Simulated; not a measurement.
**InRhO3, one structure, two calculations**

Cell: a computed structure from the Materials Project (it need not be an observed phase), atoms as given.

Space group Pnma (No. 62); a = 5.4988, b = 7.8663, c = 5.3407 Å.

```csv
site,Wyckoff,site symmetry,x,y,z
In,4c,.m.,0.5623,0.2500,0.5249
Rh,4b,-1,0.5000,0.0000,0.0000
O9,4c,.m.,0.9301,0.2500,0.3638
O13,8d,1,0.8002,0.0783,0.8030
```

One atom of each set is listed.

First run. Level of theory: DFT, PBE, plane waves and PAW, scalar-relativistic, 420 eV cutoff, Γ-centred 4×3×4 k-points, Fermi–Dirac smearing 0.02 eV.

```csv
site,V_zz (10²¹ V/m²),η
In,-9.18,0.61
Rh,7.36,0.64
O9,6.14,0.79
O13,7.21,0.96
```

Second run. The same atoms and settings, except that the cutoff is 350 eV.

**Question.** What does the second run give?

**Answer.** 

```csv
site,V_zz,η,change of V_zz
In,-9.18,0.61,0.00
Rh,7.26,0.65,-0.10
O9,6.06,0.79,-0.08
O13,7.10,0.96,-0.11
```

The largest change of V_zz is on O13, from 7.21 to 7.10. In per cent, |V_zz| changes by 0 on In, -1 on Rh, -1 on O (all sites that start above 0.5).

Without spin–orbit coupling (the program notes it for In and Rh) the gradients can shift by some per cent, and by up to a factor of two, as the program warns. With these PAW files V_zz is typically within 2 to 3 % of all-electron values, but misses above 10 % occur on Rh.
For the first run: With a gap of 0.3 eV on this mesh, the gradients can still move by some per cent as the k-mesh gets denser.
For the second run: With a gap of 0.2 eV on this mesh, the gradients can still move by some per cent as the k-mesh gets denser.

Of two timed runs behind this (inputs of 20 atoms), the shorter took 38 s of wall time and the longer 46 s, on one thread of Arm Neoverse V2. Launch command: `dft run input.yaml --threads 1 --pin off --max-ram 2560MiB --backend cpu --events-out ev --progress --plain --runs-dir out`. The hosts were shared with other jobs. The program was a development build.
